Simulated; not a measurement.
ZrTi: convergence with k mesh

The system is ZrTi.

```
CELL_PARAMETERS angstrom
3.11193 0.00000 0.00000
0.00000 3.11193 0.00000
0.00000 0.00000 4.19777
ATOMIC_POSITIONS crystal
Zr 0.50000 0.50000 0.50000
Ti 0.00000 0.00000 0.00000
```

The cell comes from a database or a generator and needn't be the stable form of this composition.

```yaml
Program: an electronic-structure code
Task: convergence study
Functional: LDA
Potentials_or_basis: built-in PAW
Cutoff: "420 eV (not typed: the program's choice for these potentials)"
k_mesh: 3 × 3 × 2
Occupations: fermi-dirac, width 0.05 eV
Spin: no spin polarisation
```

These are the settings of the first run; the series varies k mesh, with any setting tied to it.

Hardware: 2 threads of AMD EPYC 7R43 64-Core Processor (Zen 3), on a shared host.

Task: The values tried are 3 × 3 × 2, 3 × 3 × 3, 4 × 4 × 3, 5 × 5 × 4, 6 × 6 × 5, 8 × 8 × 6, 10 × 10 × 7, 12 × 12 × 9, 14 × 14 × 10, loosest first. From which on does the pressure stay within 0.1 GPa of the tightest run that finished?

Result: From 10 × 10 × 7 on.

| k mesh | energy less the tightest run, at zero smearing (meV/atom) | pressure (GPa) | SCF cycles | CPU time (s) | peak memory (GiB) |
| --- | --- | --- | --- | --- | --- |
| 3 × 3 × 2 | -19.92 | -8.51 | 7 | 0.71 | 0.34 |
| 3 × 3 × 3 | -8.43 | -8.31 | 6 | 0.69 | 0.34 |
| 4 × 4 × 3 | -0.90 | -7.46 | 6 | 0.83 | 0.35 |
| 5 × 5 × 4 | -27.06 | -7.64 | 7 | 0.98 | 0.34 |
| 6 × 6 × 5 | 0.73 | -7.63 | 7 | 1.3 | 0.36 |
| 8 × 8 × 6 | -0.66 | -7.60 | 6 | 2 | 0.39 |
| 10 × 10 × 7 | 0.05 | -7.45 | 7 | 2.8 | 0.41 |
| 12 × 12 × 9 | 0.37 | -7.49 | 7 | 4.4 | 0.42 |
| 14 × 14 × 10 | 0.00 | -7.48 | 7 | 6.3 | 0.47 |

Against the tightest run, the energy stays within 1 meV/atom from 6 × 6 × 5 on. Meshes of other sizes hit other points, so gaps and Fermi surfaces needn't settle smoothly. The tightest run that finished is the yardstick and may itself not be fully converged.

Caveat, for the tightest run too: the PAW data sets come from PBE, with cores solved anew for the run's functional, which leaves a small shift of forces and pressure.
